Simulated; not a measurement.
**ScAs: zone-centre modes under pressure**

ScAs, Fm-3m, a = 5.354 Å. The structure is a COD entry; whether it is the stable form wasn't checked. The program: LDA, PAW, 420 eV, Γ-centred 14×14×14 mesh on 2 atoms, Fermi-Dirac smearing 0.15 eV; no spin polarisation. Cell and atoms are relaxed at each pressure with the symmetry kept; optical modes at Γ by linear response, in cm⁻¹, the highest.

```
P (GPa) V (Å³/atom)     ω1
      0       19.184  257.9
      5       18.320      ?
     11       17.488  304.6
     22       16.317  340.2
```

**Question.** Get the mode's Grüneisen parameter γ = −d ln ω/d ln V from the other rows and predict the missing frequency.

**Answer.** ln(V/V0) = 0.0000, -0.0461, -0.0926, -0.1619; a line through ln(ω/ω0) of the 3 known rows gives ω1: γ = 1.715 (intercept 0.0023), predicted 279.8, computed 281.0. The miss is 0.4 %, or 5 % of the shift under pressure, so a constant γ serves at that level. In a metal these frequencies hang on the mesh and smearing.

Cost: 4 timed runs behind this (LDA phonon) took 74 s to 2.1 min of wall time each, on one thread (processor not recorded). Launch command: `dft run input.yaml --threads 1 --pin off --max-ram 1228MiB --backend cpu --events-out ev --progress --plain --runs-dir out`. The program was a development build.
